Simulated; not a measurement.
The system is SiO2.

```
Si O
1.0
     4.91497    0.00000    0.00000
    -2.45748    4.25649    0.00000
     0.00000    0.00000    5.43130
Si O
3 6
Direct
  0.46891 0.00000 0.33333
  0.00000 0.46891 0.66667
  0.53109 0.53109 0.00000
  0.85583 0.58661 0.88178
  0.73078 0.14417 0.54844
  0.41339 0.26922 0.21511
  0.14417 0.73078 0.45156
  0.58661 0.85583 0.11822
  0.26922 0.41339 0.78489
```

The cell comes from a database or a generator and needn't be the stable form of this composition.

```yaml
Program: an electronic-structure code
Task: relaxation of cell and atoms
Functional: RPBE
Dispersion: D3(BJ)
Potentials_or_basis: built-in PAW
Cutoff: "420 eV (not typed: the program's choice for these potentials)"
k_mesh: 6 × 6 × 5
Occupations: fermi-dirac, width 0.05 eV
Spin: no spin polarisation
```

At the start: volume 12.63 Å³/atom.

Q: Where does the relaxation end?

A: It ends after 10 steps and the volume is 11.80 Å³/atom (-6.6 %); space group P3_121 (No. 152, to 0.05 Å).

The path:
```csv
step,energy change (eV),largest force (eV/Å),volume (Å³)
1,0.0000,0.4035,113.63
2,-0.0189,0.3231,113.71
3,-0.0807,0.1187,111.88
4,-0.1046,0.1574,109.99
5,-0.1388,0.0173,107.07
6,-0.1398,0.0033,106.87
7,-0.1398,0.0004,106.86
8,-0.1237,0.0006,106.86
9,-0.1268,0.0023,106.17
10,-0.1247,0.0024,106.17
```

Final structure:
```
CELL_PARAMETERS angstrom
4.79566 0.00000 0.00000
-2.39783 4.15316 0.00000
0.00000 0.00000 5.33078
ATOMIC_POSITIONS crystal
Si 0.45680 0.00000 0.33333
Si 0.00000 0.45680 0.66667
Si 0.54320 0.54320 0.00000
O 0.88662 0.59631 0.90014
O 0.70970 0.11338 0.56681
O 0.40369 0.29030 0.23348
O 0.11338 0.70970 0.43319
O 0.59631 0.88662 0.09986
O 0.29030 0.40369 0.76652
```

Caveat: the plane-wave basis is chosen anew once the cell has moved, so the energies of steps on either side of that aren't comparable; the pressure holds a Pulay correction of +0.6 GPa for the finite cutoff; the PAW data sets come from PBE, with cores solved anew for the run's functional, which leaves a small shift of forces and pressure.

The RPBE+D3(BJ) cell relaxation behind this (9 atoms in its input) needed 30 s (wall time) on 4 threads of Arm Neoverse V2, with a peak memory of 0.43 GiB. The command was `dft run input.yaml --threads 4 --pin off --max-ram 11264MiB --backend cpu --events-out ev --progress --plain --runs-dir out`. The host was shared with other jobs. The program was a development build.
